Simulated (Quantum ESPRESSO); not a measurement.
# MoP (P-6m2) in Quantum ESPRESSO: a series of runs

Runs on MoP. Level: PBE. Tasks: single point.

Everything below comes from runs of Quantum ESPRESSO 7.5. Logs are shortened: lines on timing, memory, paths and dates and some standing lists are left out, and cuts for length are marked.

**1. Starting point**

Symmetry: P-6m2, No. 187, hexagonal system. The conventional cell has a = 3.223 Å, b = 3.223 Å, c = 3.191 Å, α = 90.00°, β = 90.00°, γ = 120.00°. Mo (site symmetry -6m2) is surrounded by 6 P at 2.45 Å. P (site symmetry -6m2) has 6 Mo at 2.45 Å as nearest neighbours.

**2. Single point, PBE**

The input, scf.in:

```
&CONTROL
  calculation = 'scf'
  prefix = 'pwscf'
  outdir = './tmp'
  pseudo_dir = './pseudo'
/
&SYSTEM
  ibrav = 0
  nat = 2
  ntyp = 2
  ecutwfc = 80
  nbnd = 16
  occupations = 'smearing'
  smearing = 'fd'
  degauss = 0.00367493
  force_symmorphic = .true.
/
&ELECTRONS
  conv_thr = 4d-10
  electron_maxstep = 120
  mixing_beta = 0.5
/
ATOMIC_SPECIES
Mo    95.9500 Mo.upf
P     30.9738 P.upf
CELL_PARAMETERS angstrom
   3.2230000000    0.0000000000    0.0000000000
  -1.6115000000    2.7911998764    0.0000000000
   0.0000000000    0.0000000000    3.1910000000
ATOMIC_POSITIONS crystal
Mo     0.0000000000    0.0000000000    0.0000000000
P      0.3333333333    0.6666666667    0.5000000000
K_POINTS automatic
12 12 8 0 0 0
```

The input, nscf.in:

```
&CONTROL
  calculation = 'nscf'
  prefix = 'pwscf'
  outdir = './tmp'
  pseudo_dir = './pseudo'
/
&SYSTEM
  ibrav = 0
  nat = 2
  ntyp = 2
  ecutwfc = 80
  nbnd = 160
  occupations = 'smearing'
  smearing = 'fd'
  degauss = 0.00367493
  force_symmorphic = .true.
/
&ELECTRONS
  conv_thr = 1d-08
  diago_full_acc = .true.
  diago_thr_init = 1d-06
/
ATOMIC_SPECIES
Mo    95.9500 Mo.upf
P     30.9738 P.upf
CELL_PARAMETERS angstrom
   3.2230000000    0.0000000000    0.0000000000
  -1.6115000000    2.7911998764    0.0000000000
   0.0000000000    0.0000000000    3.1910000000
ATOMIC_POSITIONS crystal
Mo     0.0000000000    0.0000000000    0.0000000000
P      0.3333333333    0.6666666667    0.5000000000
K_POINTS automatic
3 3 4 0 0 0
```

Potentials or basis: PseudoDojo 0.4.1 SR PBE standard.

Started as:

```sh
> OMP_NUM_THREADS=1 pw.x -in scf.in > scf.out
> OMP_NUM_THREADS=1 pw.x -in nscf.in > nscf.out
```

scf.out:

```text
This program is part of the open-source Quantum ESPRESSO suite
     for quantum simulation of materials; please cite
[... 9 lines left out ...]
     --------------------
     sticks:   dense  smooth     PW     G-vecs:    dense   smooth      PW
     Sum         823     823    253                18737    18737    3079

     Using Slab Decomposition

     bravais-lattice index     =            0
     lattice parameter (alat)  =       6.0906  a.u.
     unit-cell volume          =     193.7201 (a.u.)^3
     number of atoms/cell      =            2
     number of atomic types    =            2
     number of electrons       =        19.00
     number of Kohn-Sham states=           16
     kinetic-energy cutoff     =      80.0000  Ry
     charge density cutoff     =     320.0000  Ry
     scf convergence threshold =      4.0E-10
     mixing beta               =       0.5000
     number of iterations used =            8  plain     mixing
     Exchange-correlation= PBE
                           (   1   4   3   4   0   0   0)

     celldm(1)=   6.090587  celldm(2)=   0.000000  celldm(3)=   0.000000
     celldm(4)=   0.000000  celldm(5)=   0.000000  celldm(6)=   0.000000

     crystal axes: (cart. coord. in units of alat)
               a(1) = (   1.000000   0.000000   0.000000 )
               a(2) = (  -0.500000   0.866025   0.000000 )
               a(3) = (   0.000000   0.000000   0.990071 )

     reciprocal axes: (cart. coord. in units 2 pi/alat)
               b(1) = (  1.000000  0.577350 -0.000000 )
               b(2) = (  0.000000  1.154701  0.000000 )
               b(3) = (  0.000000 -0.000000  1.010028 )

     PseudoPot. # 1 for Mo read from file:
     Mo.upf
     Pseudo is Norm-conserving + core correction, Zval = 14.0
     Generated using ONCVPSP code by D. R. Hamann
     Using radial grid of 1640 points,  6 beta functions with:
                l(1) =   0
                l(2) =   0
                l(3) =   1
                l(4) =   1
                l(5) =   2
                l(6) =   2

     PseudoPot. # 2 for P  read from file:
     P.upf
     Pseudo is Norm-conserving + core correction, Zval =  5.0
     Generated using ONCVPSP code by D. R. Hamann
     Using radial grid of 1298 points,  6 beta functions with:
                l(1) =   0
                l(2) =   0
                l(3) =   1
                l(4) =   1
                l(5) =   2
                l(6) =   2

     atomic species   valence    mass     pseudopotential
     Mo               14.00    95.95000     Mo( 1.00)
     P                 5.00    30.97380     P ( 1.00)

     12 Sym. Ops. (no inversion) found

   Cartesian axes

     site n.     atom                  positions (alat units)
         1        Mo     tau(   1) = (   0.0000000   0.0000000   0.0000000  )
         2        P      tau(   2) = (  -0.0000000   0.5773503   0.4950357  )

     number of k points=    95  Fermi-Dirac smearing, width (Ry)=  0.0037
                       cart. coord. in units 2pi/alat
        k(    1) = (   0.0000000   0.0000000   0.0000000), wk =   0.0017361
        k(    2) = (   0.0000000   0.0000000   0.1262535), wk =   0.0034722
        k(    3) = (   0.0000000   0.0000000   0.2525071), wk =   0.0034722
        k(    4) = (   0.0000000   0.0000000   0.3787606), wk =   0.0034722
        k(    5) = (   0.0000000   0.0000000  -0.5050141), wk =   0.0017361
        k(    6) = (   0.0000000   0.0962250   0.0000000), wk =   0.0104167
[... 87 lines left out ...]
        k(   94) = (   0.3333333   0.5773503   0.3787606), wk =   0.0069444
        k(   95) = (   0.3333333   0.5773503  -0.5050141), wk =   0.0034722

     Dense  grid:    18737 G-vectors     FFT dimensions: (  36,  36,  36)

     Initial potential from superposition of free atoms

     starting charge      18.9984, renormalised to      19.0000
     Starting wfcs are   14 randomized atomic wfcs +    2 random wfcs

     Self-consistent Calculation

     iteration #  1     ecut=    80.00 Ry     beta= 0.50
     Davidson diagonalization with overlap
     ethr =  1.00E-02,  avg # of iterations =  4.5

     total energy              =    -154.40728353 Ry
     estimated scf accuracy    <       0.26703169 Ry

     iteration #  2     ecut=    80.00 Ry     beta= 0.50
     Davidson diagonalization with overlap
     ethr =  1.41E-03,  avg # of iterations =  2.0

     total energy              =    -154.47783945 Ry
     estimated scf accuracy    <       0.14955775 Ry

     iteration #  3     ecut=    80.00 Ry     beta= 0.50
     Davidson diagonalization with overlap
     ethr =  7.87E-04,  avg # of iterations =  1.4

     total energy              =    -154.50629159 Ry
     estimated scf accuracy    <       0.00305520 Ry

     iteration #  4     ecut=    80.00 Ry     beta= 0.50
     Davidson diagonalization with overlap
     ethr =  1.61E-05,  avg # of iterations =  4.7

     total energy              =    -154.50673273 Ry
     estimated scf accuracy    <       0.00006118 Ry

     iteration #  5     ecut=    80.00 Ry     beta= 0.50
     Davidson diagonalization with overlap
     ethr =  3.22E-07,  avg # of iterations =  3.3

     total energy              =    -154.50674876 Ry
     estimated scf accuracy    <       0.00000648 Ry

     iteration #  6     ecut=    80.00 Ry     beta= 0.50
     Davidson diagonalization with overlap
     ethr =  3.41E-08,  avg # of iterations =  1.8

     total energy              =    -154.50674966 Ry
     estimated scf accuracy    <       0.00000053 Ry

     iteration #  7     ecut=    80.00 Ry     beta= 0.50
     Davidson diagonalization with overlap
     ethr =  2.80E-09,  avg # of iterations =  2.1

     total energy              =    -154.50674978 Ry
     estimated scf accuracy    <          4.5E-09 Ry

     iteration #  8     ecut=    80.00 Ry     beta= 0.50
     Davidson diagonalization with overlap
     ethr =  2.36E-11,  avg # of iterations =  3.8

     End of self-consistent calculation

          k = 0.0000 0.0000 0.0000 (  2375 PWs)   bands (ev):

   -43.8143 -17.9673 -17.7550 -17.7550   3.4639  13.2183  14.0955  14.0955
    16.6871  17.6727  17.6727  21.5285  21.5285  22.9624  26.3377  26.3769

          k = 0.0000 0.0000 0.1263 (  2333 PWs)   bands (ev):

   -43.8114 -18.0113 -17.7512 -17.7512   3.7153  12.8843  14.2122  14.2122
    16.6259  17.0986  17.0986  21.9070  21.9070  23.1736  26.1955  26.1955

          k = 0.0000 0.0000 0.2525 (  2351 PWs)   bands (ev):

   -43.8042 -18.1161 -17.7420 -17.7420   4.4120  11.7562  14.5017  14.5017
    16.1873  16.1873  17.0869  21.6621  21.6621  23.7200  27.1896  27.1897

          k = 0.0000 0.0000 0.3788 (  2327 PWs)   bands (ev):

   -43.7970 -18.2190 -17.7328 -17.7328   5.3474  10.3177  14.7024  14.7024
    15.7213  15.7213  18.1142  20.7768  20.7768  24.5062  27.5708  29.4375

          k = 0.0000 0.0000-0.5050 (  2334 PWs)   bands (ev):

   -43.7940 -18.2611 -17.7290 -17.7290   5.9047   9.5591  14.6770  14.6770
    15.7219  15.7219  18.7283  20.3395  20.3395  25.3028  26.0899  30.5607

          k = 0.0000 0.0962 0.0000 (  2357 PWs)   bands (ev):

   -43.8122 -17.9642 -17.7784 -17.7603   3.5914  13.1505  13.9816  14.2056
    16.0146  17.6207  18.4434  20.9871  21.2772  23.4174  25.8927  26.7681

          k = 0.0000 0.0962 0.1263 (  2343 PWs)   bands (ev):

   -43.8092 -18.0079 -17.7744 -17.7565   3.8357  12.9097  13.9824  14.3056
    15.8452  17.0462  17.9733  21.4734  21.7434  23.6609  25.8493  26.5440

          k = 0.0000 0.0962 0.2525 (  2345 PWs)   bands (ev):

   -43.8020 -18.1120 -17.7646 -17.7472   4.5098  11.8218  14.2037  14.5251
    15.7683  16.1832  17.6137  21.4233  21.7551  24.2724  26.5486  27.2763

          k = 0.0000 0.0962 0.3788 (  2330 PWs)   bands (ev):

   -43.7948 -18.2142 -17.7549 -17.7380   5.4031  10.4210  14.4724  14.5829
    15.5959  15.8350  18.2513  20.5964  21.0240  25.0140  27.7170  28.5811
[... 76 lines left out ...]
          k = 0.0000 0.3849-0.5050 (  2328 PWs)   bands (ev):

   -43.7704 -18.2033 -17.9699 -17.7861   6.1660  11.0085  12.7724  13.2928
    15.3973  17.7595  19.2158  20.2177  23.2137  24.6777  25.0101  27.4411

          k = 0.0000 0.4811 0.0000 (  2341 PWs)   bands (ev):

   -43.7839 -18.0740 -17.9239 -17.8288   5.8191  10.4404  13.5683  13.7788
    15.9460  17.0157  19.2499  19.4451  21.9060  23.7790  26.1323  28.9677

          k = 0.0000 0.4811 0.1263 (  2356 PWs)   bands (ev):

   -43.7810 -18.0673 -17.9634 -17.8246   5.9048  10.5068  13.0248  14.5028
    15.0514  17.6993  19.3564  19.7404  21.1725  24.6949  25.7114  28.7309

          k = 0.0000 0.4811 0.2525 (  2337 PWs)   bands (ev):

   -43.7742 -18.0598 -18.0489 -17.8144   6.0844  10.6682  12.7191  13.9927
    15.3075  18.1911  18.7986  21.0210  21.1049  23.9439  26.1524  28.9315

          k = 0.0000 0.4811 0.3788 (  2338 PWs)   bands (ev):

   -43.7674 -18.1510 -18.0342 -17.8042   6.2173  10.9570  12.5054  13.2922
    15.8457  18.4243  18.7331  21.1408  22.7565  22.9785  25.0834  27.4103

          k = 0.0000 0.4811-0.5050 (  2342 PWs)   bands (ev):

   -43.7646 -18.1891 -18.0274 -17.8000   6.2564  11.2095  12.2859  13.0499
    15.9831  18.5029  19.2597  20.6818  23.1165  23.8399  24.0311  26.2038

          k = 0.0000-0.5774 0.0000 (  2344 PWs)   bands (ev):

   -43.7817 -18.0963 -17.9208 -17.8341   6.0960  10.1463  13.4586  13.6653
    16.1231  16.9733  19.1156  19.7584  22.0456  23.5206  25.7621  29.1212

          k = 0.0000-0.5774 0.1263 (  2344 PWs)   bands (ev):

   -43.7789 -18.0893 -17.9600 -17.8299   6.1547  10.2159  12.9400  14.4660
    15.0502  17.9953  19.4495  19.4875  21.3615  24.1532  25.9373  28.5957

          k = 0.0000-0.5774 0.2525 (  2340 PWs)   bands (ev):

   -43.7721 -18.0725 -18.0536 -17.8196   6.2560  10.4307  12.6905  13.9332
    15.4221  18.5868  18.8115  20.8033  20.9955  23.8635  26.0090  28.6992

          k = 0.0000-0.5774 0.3788 (  2342 PWs)   bands (ev):

   -43.7653 -18.1460 -18.0554 -17.8093   6.2952  10.8599  12.4392  13.2134
    16.1347  18.7600  18.7746  20.9710  22.6450  23.0462  24.4289  27.2577

          k = 0.0000-0.5774-0.5050 (  2332 PWs)   bands (ev):

   -43.7625 -18.1839 -18.0483 -17.8050   6.2933  11.2580  12.1073  12.9663
    16.3526  18.8312  19.2389  20.9488  22.4591  23.5889  24.0634  25.7059

          k = 0.0833 0.1443 0.0000 (  2333 PWs)   bands (ev):

   -43.8081 -17.9584 -17.8208 -17.7714   3.8394  12.8743  13.9581  14.4021
    15.3747  17.5074  19.2859  20.2614  20.8291  24.1827  25.7457  27.4607

          k = 0.0833 0.1443 0.1263 (  2353 PWs)   bands (ev):

   -43.8051 -18.0016 -17.8163 -17.7676   4.0695  12.8515  13.6963  14.4204
    15.3054  16.9359  18.7568  20.8890  21.4200  24.4134  25.7006  27.0481

          k = 0.0833 0.1443 0.2525 (  2351 PWs)   bands (ev):

   -43.7980 -18.1043 -17.8055 -17.7581   4.6979  11.9280  13.7195  14.4730
    15.4728  16.1901  18.1884  21.1103  21.8807  25.1564  25.8817  27.2800

          k = 0.0833 0.1443 0.3788 (  2339 PWs)   bands (ev):

   -43.7909 -18.2051 -17.7948 -17.7487   5.5085  10.6115  14.0579  14.3639
    15.4190  16.0847  18.4642  20.3784  21.4729  25.8150  27.5416  27.7835

          k = 0.0833 0.1443-0.5050 (  2348 PWs)   bands (ev):

   -43.7879 -18.2464 -17.7904 -17.7448   5.9588   9.9710  14.1126  14.3442
    15.3668  16.1637  18.8887  19.9331  21.1545  26.3664  26.8171  28.9935

          k = 0.0833 0.2406 0.0000 (  2336 PWs)   bands (ev):

   -43.8010 -17.9483 -17.8926 -17.7917   4.3067  12.2530  14.0661  14.6791
    14.7559  17.3054  19.3915  20.2553  20.3455  24.9263  26.0658  28.2909

          k = 0.0833 0.2406 0.1263 (  2341 PWs)   bands (ev):

   -43.7981 -17.9907 -17.8871 -17.7877   4.5081  12.3829  13.5381  14.3712
    15.0974  16.8217  19.5021  20.2673  20.9942  25.0010  26.2754  27.6725

          k = 0.0833 0.2406 0.2525 (  2346 PWs)   bands (ev):

   -43.7911 -18.0910 -17.8747 -17.7780   5.0447  12.0127  13.0345  14.2702
    15.2515  16.4633  18.7822  20.8140  21.9197  25.0538  26.5741  27.4218

          k = 0.0833 0.2406 0.3788 (  2349 PWs)   bands (ev):
[... 229 lines left out ...]
          k = 0.2500 0.5292-0.5050 (  2322 PWs)   bands (ev):

   -43.7596 -18.1768 -17.9932 -17.8981   6.5005  10.7357  11.6232  14.0568
    15.9636  19.0477  20.5961  20.6455  21.9790  23.0249  23.4046  26.8638

          k = 0.3333 0.5774 0.0000 (  2325 PWs)   bands (ev):

   -43.7776 -18.0118 -17.9733 -17.9149   6.5269  10.8386  12.1464  13.6417
    15.8806  17.3229  18.0776  18.1976  24.2211  26.2106  28.2373  28.5818

          k = 0.3333 0.5774 0.1263 (  2328 PWs)   bands (ev):

   -43.7748 -18.0053 -17.9681 -17.9536   6.5360  11.2036  11.8450  13.2094
    15.7538  18.0558  18.1963  18.7372  23.5886  26.8582  26.9924  28.0792

          k = 0.3333 0.5774 0.2525 (  2334 PWs)   bands (ev):

   -43.7680 -18.0459 -17.9895 -17.9555   6.5528  11.2240  12.2001  12.4448
    15.7948  18.5033  19.4876  19.7238  22.6023  24.5705  26.1988  28.6580

          k = 0.3333 0.5774 0.3788 (  2316 PWs)   bands (ev):

   -43.7613 -18.1369 -17.9737 -17.9429   6.5610  10.7068  11.8875  13.4677
    15.9836  18.8284  20.4477  21.0463  21.8699  22.5533  24.3072  28.3912

          k = 0.3333 0.5774-0.5050 (  2310 PWs)   bands (ev):

   -43.7585 -18.1742 -17.9671 -17.9377   6.5615  10.5142  11.6950  14.1478
    16.0850  18.9426  20.6876  21.6118  21.6770  22.3605  22.8996  28.2264

     the Fermi energy is    17.4177 ev

!    total energy              =    -154.50674979 Ry
     estimated scf accuracy    <          2.8E-10 Ry
     smearing contrib. (-TS)   =      -0.00051851 Ry
     internal energy E=F+TS    =    -154.50623128 Ry

     The total energy is F=E-TS. E is the sum of the following terms:
     one-electron contribution =     -28.01494488 Ry
     hartree contribution      =      24.87541624 Ry
     xc contribution           =     -24.94905106 Ry
     ewald contribution        =    -126.41765158 Ry

     convergence has been achieved in   8 iterations

=------------------------------------------------------------------------------=
   JOB DONE.
=------------------------------------------------------------------------------=
```

Wall time 76 s (1 thread of Arm Neoverse V1, shared host); peak memory 0.09 GiB.

Results:

```
Band gap on the k mesh, mean-field level : none (metal or under the smearing width)
```

Caveat: the k mesh is coarse (spacing up to 0.75 Å⁻¹), so the values aren't converged.

(Continued in part 2 of 2.)
